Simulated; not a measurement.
Here is an input file for Cs2KGaF6, space group Fm-3m. Write the same calculation for the Python package.

```yaml
crystal:
  lattice:
    bravais: fcc
    a: 9.15724
  space_group: 225
  atoms:
    - { symbol: K, position: [0.5, 0.0, 0.0] }
    - { symbol: Cs, position: [0.25, 0.75, 0.75] }
    - { symbol: Ga, position: [0.0, 0.0, 0.0] }
    - { symbol: F, position: [0.788109, 0.0, 0.0] }
  reduce_to_primitive: true
accuracy: medium
kpoints:
  mp_grid:
    grid: [3, 3, 3]
    shift: [0.0, 0.0, 0.0]
hamiltonian:
  xc: pbesol
scf:
  algorithm: density_mixing
  convergence:
    dr2_threshold: 1.0e-05
  mixing:
    algorithm: msr1
    beta: 0.1
  occupations:
    method: fixed
relax:
  f_tol: 0.01
  max_steps: 100
  max_displacement: 0.3
  cell:
    p_target: -2.0
    stress_tol: 0.01
output:
  write_density: true
  write_potential: true
```

The script, `vcrelax_cs2kgaf6.py`:
```python
import warnings

import dft as az
from ase import Atoms
from ase.data import atomic_numbers
from ase.io import write
from ase.neighborlist import neighbor_list
import numpy as np
from pymatgen.core import Structure
from scipy.ndimage import map_coordinates
import spglib

def edges_and_angles(cell):
    cell = np.asarray(cell)
    a, b, c = np.linalg.norm(cell, axis=1)
    cosines = cell[1] @ cell[2] / (b * c), cell[0] @ cell[2] / (a * c), cell[0] @ cell[1] / (a * b)
    return (a, b, c, *np.degrees(np.arccos(cosines)))


def main() -> None:
    warnings.simplefilter("ignore", az.DeckWarning)

    structure = (
        az.Lattice.fcc(9.15724)
        .space_group(225)
        .atom("K", (0.5, 0.0, 0.0))
        .atom("Cs", (0.25, 0.75, 0.75))
        .atom("Ga", (0.0, 0.0, 0.0))
        .atom("F", (0.788109, 0.0, 0.0))
        .primitive()
    )

    job = (
        structure.calculation()
        .functional("PBEsol")
        .accuracy("medium")
        .kpoints(3, 3, 3, center="gamma")
        .occupations("fixed")
        .mixing("msr1", beta=0.1)
        .scf(tolerance=1e-05, algorithm="density_mixing")
        .relax(force_tolerance=0.01, max_steps=100, max_displacement=0.3, pressure=-2, stress_tolerance=0.01)
        .potential()
        .density()
    )
    steps = []


    def collect(event):
        if event["event"] == "relax_step":
            steps.append(event["data"])


    res = job.session().plan().execute(on_event=collect)
    rep = res.report
    for s in steps:
        flag = "" if s["accepted"] else "  (rejected)"
        print("step %2d  E = %.5f eV  largest force component = %.4f eV/A%s" % (s["step"], s["lagrangian_ev"], s["allowed_force_max_ev_ang"], flag))

    first, last = steps[0], steps[-1]
    symbols = [site.symbol for site in res.lattice.sites]
    print(f"energy gained {first['lagrangian_ev'] - last['lagrangian_ev']:.4f} eV in {len(steps) - 1} steps")
    for label, vectors in (("before", first["cell_ang"]), ("after", res.lattice.cell_ang)):
        print(label, "a b c (A) {:.4f} {:.4f} {:.4f}  angles {:.2f} {:.2f} {:.2f}".format(*edges_and_angles(vectors)), f" V = {abs(np.linalg.det(vectors)):.3f} A^3")
    print("final stress xx yy zz (GPa, compression positive):", np.round(np.diag(rep["stress_gpa"]), 3) + 0.0)

    final = Atoms(symbols, positions=last["positions_ang"], cell=res.lattice.cell_ang, pbc=True)
    i, j, d = neighbor_list("ijd", final, 4.5)
    print("neighbours within 1.2 times the shortest distance of each atom (A)")
    for atom in range(len(final)):
        near = [m for m in np.argsort(d) if i[m] == atom]
        shell = [m for m in near if d[m] < 1.2 * d[near[0]]]
        print(f"{symbols[atom]}{atom} ({len(shell)}):", ", ".join(f"{symbols[j[m]]} {d[m]:.3f}" for m in shell))

    fractions = [site.position_frac for site in res.lattice.sites]
    numbers = [atomic_numbers[s] for s in symbols]
    for tolerance in (1e-3, 1e-2, 1e-1):
        print(f"space group at {tolerance} A:", spglib.get_spacegroup((res.lattice.cell_ang, fractions, numbers), symprec=tolerance))

    relaxed = Atoms(symbols, positions=[site.position_ang for site in res.lattice.sites], cell=res.lattice.cell_ang, pbc=True)
    write("relaxed.vasp", relaxed, format="vasp")

    print("relaxed fractional positions")
    for site in res.lattice.sites:
        print(f"  {site.symbol:2s}", " ".join(f"{v % 1:8.5f}" for v in np.round(site.position_frac, 5)))

    energy = rep["free_energy_ev"]
    print("F of the Cs2KGaF6 cell: {:.6f} eV = {:.6f} Ry = {:.6f} Ha".format(energy, energy / 13.605693, energy / 27.211386))
    print("Fermi level {:.4f} eV, {} k-points, {} symmetry operations".format(rep["fermi_energy_ev"], rep["n_kpoints"], rep["n_symmetry_ops"]))

    v = res.potential()
    line = v.v_es_ev.mean(axis=(0, 1))
    print("planar mean of the electrostatic potential along the third grid axis (eV):")
    print(np.round(line[:: max(len(line) // 12, 1)], 3))

    final = Structure(res.lattice.cell_ang, [s.symbol for s in res.lattice.sites], [s.position_frac for s in res.lattice.sites])
    rho = res.density()
    total = sum(channel.density_e_per_ang3 for channel in rho.channels[:2])
    grid_cell = np.asarray(rho.fft_grid_basis) @ res.lattice.cell_ang
    partner = min(final.get_neighbors(final[0], 5.0), key=lambda n: n.nn_distance)
    line = np.linspace(final[0].coords, partner.coords, 9)
    points = (line @ np.linalg.inv(grid_cell)) * rho.dims
    values = map_coordinates(total, points.T, order=3, mode="grid-wrap")
    print(f"from {final[0].specie} to {partner.specie}, {partner.nn_distance:.3f} A")
    for t, value in zip(np.linspace(0, partner.nn_distance, 9), values):
        print(f"{t:7.3f} A  {value:9.4f} e/A^3")


if __name__ == "__main__":
    main()
```

```console
$ python vcrelax_cs2kgaf6.py
step  1  E = -21245.06470 eV  largest force component = 0.2184 eV/A
step  2  E = -21245.07248 eV  largest force component = 0.0967 eV/A
step  3  E = -21245.08730 eV  largest force component = 0.0043 eV/A
step  4  E = -21245.08635 eV  largest force component = 0.0002 eV/A
step  5  E = -21245.08467 eV  largest force component = 0.0001 eV/A
step  6  E = -21245.08669 eV  largest force component = 0.0004 eV/A
step  7  E = -21245.08669 eV  largest force component = 0.0002 eV/A
energy gained 0.0220 eV in 6 steps
before a b c (A) 6.4751 6.4751 6.4751  angles 60.00 60.00 60.00  V = 191.970 A^3
after a b c (A) 6.4645 6.4645 6.4645  angles 60.00 60.00 60.00  V = 191.024 A^3
final stress xx yy zz (GPa, compression positive): [-2.002 -2.002 -2.002]
neighbours within 1.2 times the shortest distance of each atom (A)
K0 (6): F 2.645, F 2.645, F 2.645, F 2.645, F 2.645, F 2.645
Cs1 (12): F 3.252, F 3.252, F 3.252, F 3.252, F 3.252, F 3.252, F 3.252, F 3.252, F 3.252, F 3.252, F 3.252, F 3.252
Cs2 (12): F 3.252, F 3.252, F 3.252, F 3.252, F 3.252, F 3.252, F 3.252, F 3.252, F 3.252, F 3.252, F 3.252, F 3.252
Ga3 (6): F 1.926, F 1.926, F 1.926, F 1.926, F 1.926, F 1.926
F4 (1): Ga 1.926
F5 (1): Ga 1.926
F6 (1): Ga 1.926
F7 (1): Ga 1.926
F8 (1): Ga 1.926
F9 (1): Ga 1.926
space group at 0.001 A: Fm-3m (225)
space group at 0.01 A: Fm-3m (225)
space group at 0.1 A: Fm-3m (225)
relaxed fractional positions
  K   0.50000  0.50000  0.50000
  Cs  0.25000  0.25000  0.25000
  Cs  0.75000  0.75000  0.75000
  Ga  0.00000  0.00000  0.00000
  F   0.21064  0.78936  0.78936
  F   0.21064  0.21064  0.78936
  F   0.78936  0.78936  0.21064
  F   0.21064  0.78936  0.21064
  F   0.78936  0.21064  0.78936
  F   0.78936  0.21064  0.21064
F of the Cs2KGaF6 cell: -21245.086689 eV = -1561.485085 Ry = -780.742542 Ha
Fermi level 1.9968 eV, 4 k-points, 48 symmetry operations
planar mean of the electrostatic potential along the third grid axis (eV):
[5.922 5.472 2.496 0.662 1.768 4.737 4.893 4.769 4.769 4.893 4.737 1.768
 0.662 2.496 5.472]
from K to F, 2.645 A
  0.000 A     4.1342 e/A^3
  0.331 A     4.0589 e/A^3
  0.661 A     2.0186 e/A^3
  0.992 A     0.4524 e/A^3
  1.323 A     0.1231 e/A^3
  1.653 A     0.2488 e/A^3
  1.984 A     1.3803 e/A^3
  2.315 A     7.6768 e/A^3
  2.645 A    13.9659 e/A^3
```

Reading the output:
- The settings weren't tested for convergence.
- Part of the cell is held or a pressure is applied, so the end point needn't be the zero-pressure lattice.
- At a fixed pressure a relaxation lowers the enthalpy F + PV, while F alone can rise.
- Under fixed occupations the level called the Fermi level is the highest filled one on the SCF mesh; off the mesh a filled band can lie a little above it.
- An absolute Fermi energy rests on an arbitrary zero of the periodic potential and has no direct meaning.
- Energies along a relaxation are free energies. Rows at an unchanged volume are solved on a plane-wave basis chosen afresh for that cell, so the energy jumps there and such rows are no steps of the walk.
- The program warned that this SCF threshold is loose for forces or stresses.
- Edges and angles are those of the cell as typed, here a primitive one, not of the conventional cell.
- Symmetry holds the cell in this phase, whether or not it is the stable one at this pressure.
- Densities and potentials on the grid are those of the valence electrons, and inside the cores they hang on the potentials used.
- The structure comes from a database of computed cells and needn't be a stable or known phase.
- The script silences the warnings on its input, which a real study should read.
- The whole script took 36 s on 1 thread of Arm Neoverse N1 (shared host), peak memory 0.59 GiB.

(Lines on the test bed's own set-up are left out of the output.)
